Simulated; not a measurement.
The cell is COD entry 1530998, as deposited and not checked against the literature; nothing was relaxed. It differs from other determinations.

Sr₃SnO: DFT, PBE, PAW with the program's default frozen-core files, scalar-relativistic.

```yaml
crystal:
  lattice:
    - [5.12, 0.0, 0.0]
    - [0.0, 5.12, 0.0]
    - [0.0, 0.0, 5.12]
  atoms:
    - { symbol: Sr, position: [0.0, 0.5, 0.5] }
    - { symbol: Sr, position: [0.5, 0.0, 0.5] }
    - { symbol: Sr, position: [0.5, 0.5, 0.0] }
    - { symbol: Sn, position: [0.0, 0.0, 0.0] }
    - { symbol: O, position: [0.5, 0.5, 0.5] }
kpoints:
  mp_grid: { grid: [5, 5, 5] }
  band_path:
    path:
      - [0.0, 0.0, 0.0]
      - [0.0, 0.5, 0.0]
      - [0.5, 0.5, 0.0]
      - [0.0, 0.0, 0.0]
      - [0.5, 0.5, 0.5]
      - [0.0, 0.5, 0.0]
      - [0.5, 0.5, 0.5]
      - [0.5, 0.5, 0.0]
    npoints: 8
scf:
  occupations: { method: fermi_dirac, width: 0.01 }
hamiltonian:
  xc: pbe
  pseudopotentials: { kind: paw }
output:
  forces: true
  stress: true
  eigenvalues: true
  efg: { contact_densities: true }
  populations: true
  bader: true
  dos: { projected: true, de: 0.2, e_range: [-14, 8] }
```

Output:

```
Sr, Sn: output.efg is read without spin–orbit coupling, which moves field gradients at and beside such atoms by some per cent and up to a factor of two; PAW files take it under magnetization.noncollinear and magnetization.spin_orbit
Engine: dft
Pseudopotentials: kind: paw
Pseudopotential: Sr, paw, valence charge 10, recommended cutoff 420 eV (normal)
Pseudopotential: Sn, paw, valence charge 14, recommended cutoff 420 eV (normal)
Pseudopotential: O, paw, valence charge 6, recommended cutoff 420 eV (normal)
Functional definition: PBE
  parameter kappa = 0.804
  parameter beta = 0.06672455060314922
  exchange = pbe_x(kappa = kappa, mu = beta*pi^2/3)
  correlation = pbe_c(beta = beta)
Crystal: 5 atoms, lattice volume = 134.218 Å³
Basis set: ecut = 420 eV, 2601 PW (Γ), exchange–correlation on 72×72×72 points (8 copies of the dense FFT grid, shifted against one another)
Bands: 30, of which v1, the nominal top of the filled ones, is band 25 counted from 1 (24 counted from 0)
Symmetry: 48 space group operations
Space group: Pm-3m (ITA 221), of the structure as read, at distance tolerance 5.1e-5 Å
k-points: 10 of 125
Non-local potential: Sr, projectors of the file, l = 0: 3, l = 1: 2, l = 2: 2
Non-local potential: Sn, projectors of the file, l = 0: 2, l = 1: 2, l = 2: 2, l = 3: 2
Non-local potential: O, projectors of the file, l = 0: 2, l = 1: 2, l = 2: 1
PAW form: soft (Blöchl's): semilocal exchange-correlation on the pseudo side does not see the compensation charge
PAW one-centre angular grid: Sr, 110 points (default); XC on 64 Gauss nodes
PAW one-centre angular grid: Sn, 590 points (default); XC on 64 Gauss nodes
PAW one-centre angular grid: O, 110 points (default); XC on 64 Gauss nodes
Initial density: superposition of atomic densities (neutral atoms: chi_scale 0, normalization atom), corrected by the library's trained network
Initial wavefunctions: pseudopotential atomic-orbital guess
Functional: x = pbe(κ = 0.804, μ = 0.2195149727645171), c = pbe(β = 0.06672455060314922)
SCF iter   1: F=—  HF=-17229.354934 eV  |F-HF|=—  |Δ(HF+E_count)|=         —  Δρ=2.71e-3  dr2=2.54e-2  ethr=1.77e-3  ⟨swp⟩=10.7  Hψ=1749  notcnv=0
preconditioner: auto → Resta (q_TF=auto, 2.314 Å⁻¹)  ε∞=2.8  [insulator: Δε(μ)=0.214 eV  Ē_g=15.666 eV  σ=0.010 eV  W_gap=0.67  n_scr=26 (ndim 8)  ℏωp=21.3 eV  f_vac=0.000  D(μ)=1.07/eV (n_scr^D=0)  ε∞_Penn≈2.8]
SCF iter   2: F=—  HF=-17229.349792 eV  |F-HF|=—  |Δ(HF+E_count)|=   5.14e-3  Δρ=1.97e-3  dr2=4.46e-3  ethr=5.07e-5  ⟨swp⟩=3.1  Hψ=689  notcnv=0  defer=8
SCF iter   3: F=—  HF=-17229.348859 eV  |F-HF|=—  |Δ(HF+E_count)|=   9.33e-4  Δρ=4.89e-4  dr2=1.29e-3  ethr=8.92e-6  ⟨swp⟩=2.4  Hψ=521  notcnv=0  defer=8
SCF iter   4: F=—  HF=-17229.348578 eV  |F-HF|=—  |Δ(HF+E_count)|=   2.81e-4  Δρ=2.94e-4  dr2=3.32e-4  ethr=2.58e-6  ⟨swp⟩=2.0  Hψ=335  notcnv=0  defer=8
SCF iter   5: F=—  HF=-17229.348486 eV  |F-HF|=—  |Δ(HF+E_count)|=   9.23e-5  Δρ=7.70e-5  dr2=2.14e-5  ethr=6.65e-7  ⟨swp⟩=2.0  Hψ=366  notcnv=0  defer=8
SCF iter   6: F=—  HF=-17229.348150 eV  |F-HF|=—  |Δ(HF+E_count)|=   3.36e-4  Δρ=2.41e-5  dr2=6.42e-7  ethr=4.28e-8  ⟨swp⟩=2.5  Hψ=571  notcnv=0  defer=8
SCF iter   7: F=-17229.348150 eV  HF=-17229.348150 eV  |F-HF|=9.22e-9  |Δ(HF+E_count)|=   2.51e-7  Δρ=4.47e-6  dr2=2.16e-8  ethr=2.00e-10  ⟨swp⟩=11.2  Hψ=1492  notcnv=0
SCF 1 converged in 7 iterations: F = -17229.348150 eV  dr2 = 2.16e-8
  greatest PAW one-centre occupation: 0.990 electrons in one spin orbital (limit 2), on the Sn atom at site 3 (counted from 0), in its partial waves of l = 2
NSCF: frozen V_eff on 57 k-points
SCF converged after 7 iterations
Free energy (F): -17229.348150 eV
Harris-Foulkes:  -17229.348150 eV  (|F-HF|=9.22e-9)
Internal energy: -17229.347842 eV  (E = F + TS)
E sigma→0 (E₀):  -17229.347996 eV
Entropy (-TS):   -0.000308 eV (-0.062 meV/atom)
Fermi energy:    9.528092 eV
--- Per-component energies (eV) ---
  E_band       = -352.988479
  E_kinetic    = 1101.470961
  E_local      = -3227.357069  (includes V_loc(G=0)·N_el)
  E_nonlocal   = 622.009648
  E_hartree    = 1173.231132
  E_xc         = -978.299454
  E_vxc        = -679.327480  (∫ρ·V_xc dr)
  E_paw        = -12380.210246  (= ΣΔE_a)
  E_vpaw       = -516.254764  (= ΣTr[D̂ρ^β])
  E_aug_tail   = 0.002407  (compensation charges beyond the density's cutoff)
  E_ewald      = -3540.195220
  E_smearing   = -0.000308  (= −TS)
  E_closure    = 0.000000  (closes the sum)
  Σ components = -17229.348150   (vs F -17229.348150, Δ=0.00e0)
--- Forces (eV/Å), atoms counted from 1 ---
  atom   1  Sr     0.00000000     0.00000000     0.00000000
  atom   2  Sr     0.00000000    -0.00000000     0.00000000
  atom   3  Sr     0.00000000    -0.00000000     0.00000000
  atom   4  Sn    -0.00000000    -0.00000000     0.00000000
  atom   5  O      0.00000000     0.00000000     0.00000000
  max |Σ_I F_I| component: 4.83e-29 eV/Å
--- Stress (GPa, compression-positive) ---
        1.450766       0.000000       0.000000
        0.000000       1.450766       0.000000
       -0.000000       0.000000       1.450766
  P = ⅓ Tr σ = 1.4508 GPa (14.508 kbar)
--- PAW observables at the nuclei: V_zz in 10²¹ V/m², potentials from the cell's mean, atoms counted from 1 ---
  atom   1  Sr V_zz =    -6.849749   η = 0.0000   by run symmetry: allowed
            electrostatic potential = -5509.609406 V   contact ρ = 401071.508427 e/Å³
  atom   2  Sr V_zz =    -6.849749   η = 0.0000   by run symmetry: allowed
            electrostatic potential = -5509.609406 V   contact ρ = 401071.508427 e/Å³
  atom   3  Sr V_zz =    -6.849749   η = 0.0000   by run symmetry: allowed
            electrostatic potential = -5509.609406 V   contact ρ = 401071.508427 e/Å³
  atom   4  Sn V_zz =    +0.000000   η = 0.0000   by run symmetry: forbidden
            electrostatic potential = -8172.869514 V   contact ρ = 1236353.350608 e/Å³
  atom   5  O  V_zz =    -0.000000   η = 0.0000   by run symmetry: forbidden
            electrostatic potential = -624.426985 V   contact ρ = 2157.433209 e/Å³
--- Band table (eV; the first three rows and the last of 10) ---
  k-point 0: bands = ["-26.4480", "-26.3206", "-26.3206", "-11.0071", "-11.0071", "-11.0071", "-11.0000", "-11.0000", "-8.9670", "-8.8253", "-8.8253", "-8.8253", "-8.3843", "-8.3843", "-8.3843", "-8.1746", "-8.1746", "-8.1746", "2.2215", "5.9340", "5.9340", "5.9340", "9.2835", "9.2835", "9.5350", "9.5350", "9.5350", "10.0519", "10.0519", "10.0519"]
  k-point 1: bands = ["-26.4372", "-26.3310", "-26.3205", "-11.0087", "-11.0087", "-11.0071", "-11.0011", "-10.9993", "-9.4099", "-8.7897", "-8.7897", "-8.5820", "-8.3970", "-8.3970", "-8.3886", "-8.1978", "-8.1978", "-7.9044", "2.3939", "5.5434", "5.8889", "5.8889", "7.8741", "9.0254", "9.0254", "9.6114", "10.1899", "10.1921", "10.8675", "10.8675"]
  k-point 2: bands = ["-26.4124", "-26.3551", "-26.3203", "-11.0114", "-11.0114", "-11.0070", "-11.0029", "-10.9981", "-9.7229", "-8.7155", "-8.7155", "-8.5464", "-8.4386", "-8.4386", "-8.3956", "-8.2312", "-8.2312", "-7.5068", "2.7279", "4.9815", "5.8208", "5.8208", "6.7133", "8.6526", "8.6526", "10.3733", "10.4950", "11.1616", "12.1455", "12.1455"]
  k-point 9: bands = ["-26.3693", "-26.3571", "-26.3571", "-11.0084", "-11.0081", "-11.0081", "-10.9977", "-10.9977", "-10.5219", "-8.7182", "-8.7081", "-8.7081", "-8.2267", "-8.2267", "-8.1992", "-8.1649", "-8.1649", "-6.8742", "2.8947", "4.6334", "4.6581", "4.6581", "7.9324", "8.2699", "8.2699", "10.6196", "10.6196", "10.7574", "12.1150", "12.1150"]
--- Löwdin populations: 5 sites ---
  site symbol       q [e]
     0     Sr      8.5069
     1     Sr      8.5069
     2     Sr      8.5069
     3     Sn     16.1310
     4      O      7.3727
  spilling = 0.019514 (of n_electrons = 50.000000)
--- Bader charges: 5 sites ---
  site symbol  charge [e]  shift [e]
     0     Sr      1.2677     0.0000
     1     Sr      1.2677     0.0000
     2     Sr      1.2677     0.0000
     3     Sn     -2.2931     0.0000
     4      O     -1.5101     0.0001
  estimated error of the sums over rays = 7.1e-4 e
```

populations.tsv:

```
# site	symbol	l	j	q
# orbitals = lowdin
# n_electrons = 50.000000
# spilling = 0.019514
0	Sr	0_4S	-	1.963599
0	Sr	0_5S	-	0.558502
0	Sr	1_4P	-	5.984801
1	Sr	0_4S	-	1.963599
1	Sr	0_5S	-	0.558502
1	Sr	1_4P	-	5.984801
2	Sr	0_4S	-	1.963599
2	Sr	0_5S	-	0.558502
2	Sr	1_4P	-	5.984801
3	Sn	0_5S	-	1.705840
3	Sn	1_5P	-	4.428217
3	Sn	2_4D	-	9.996893
4	O	0_2S	-	1.902366
4	O	1_2P	-	5.470298
```

bader_charges.tsv:

```
# site	symbol	x_ang	y_ang	z_ang	partial_charge_e	electrons	volume_ang3	relative_density_drop	shared_charge_e	partial_wave_shift_e
# quadrature_error_electrons = 7.1e-4
0	Sr	0.0000	2.5600	2.5600	1.26774	36.73226	20.75	-	1.26774	0.00003
1	Sr	2.5600	0.0000	2.5600	1.26774	36.73226	20.75	-	1.26774	0.00003
2	Sr	2.5600	2.5600	0.0000	1.26774	36.73226	20.75	-	1.26774	0.00003
3	Sn	0.0000	0.0000	0.0000	-2.29314	52.29314	55.47	-	-2.29314	0.00000
4	O	2.5600	2.5600	2.5600	-1.51008	9.51008	16.49	-	-1.51008	0.00010
```

Timing: the run behind this (5 atoms in its input) took 26 s on 2 threads (processor not recorded). The program was a development build.
